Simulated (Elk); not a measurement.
# BeTe: equation of state with LDA

Crystal: BeTe.

```
Te Be
1.0
     0.00000    2.77000    2.77000
     2.77000    0.00000    2.77000
     2.77000    2.77000    0.00000
Te Be
1 1
Cartesian
  4.1550 4.1550 4.1550
  0.0000 0.0000 0.0000
```

```json
{
 "Program": "Elk 11.2.3 (patched build)",
 "Task": "equation of state",
 "Functional": "LDA",
 "Potentials or basis": "APW+lo converged",
 "rgkmax": "10",
 "k mesh": "8 × 8 × 8",
 "Occupations": "fermi-dirac, width 0.05 eV",
 "Spin": "no spin polarisation",
 "Muffin-tin radii": "Be 1.73, Te 2.5 bohr",
 "gmaxvr": "20",
 "lmaxapw": "10",
 "lmaxo": "8",
 "nrmtscf": "1.5",
 "nxlo": "2",
 "lorbcnd": "yes",
 "nempty": "8",
 "epspot": "1e-06",
 "epsengy": "1e-05",
 "maxscl": "120",
 "tforce": "yes"
}
```

```
Equilibrium volume                      : 21.44 Å³/atom
Bulk modulus                            : 64 GPa
Pressure derivative of the bulk modulus : 4.0
```

Energy against volume, from the lowest point:
| volume (Å³/atom) | energy (meV/atom) |
| --- | --- |
| 19.979 | 21.89 |
| 20.404 | 10.46 |
| 20.829 | 3.30 |
| 21.254 | 0.00 |
| 21.679 | 0.21 |
| 22.104 | 3.58 |
| 22.529 | 9.84 |

All runs of the series together: 6.4 min on 4 threads of Intel(R) Xeon(R) Platinum 8488C (Sapphire Rapids), on a shared host.

The run has no spin-orbit coupling, so splittings on Te are missing.
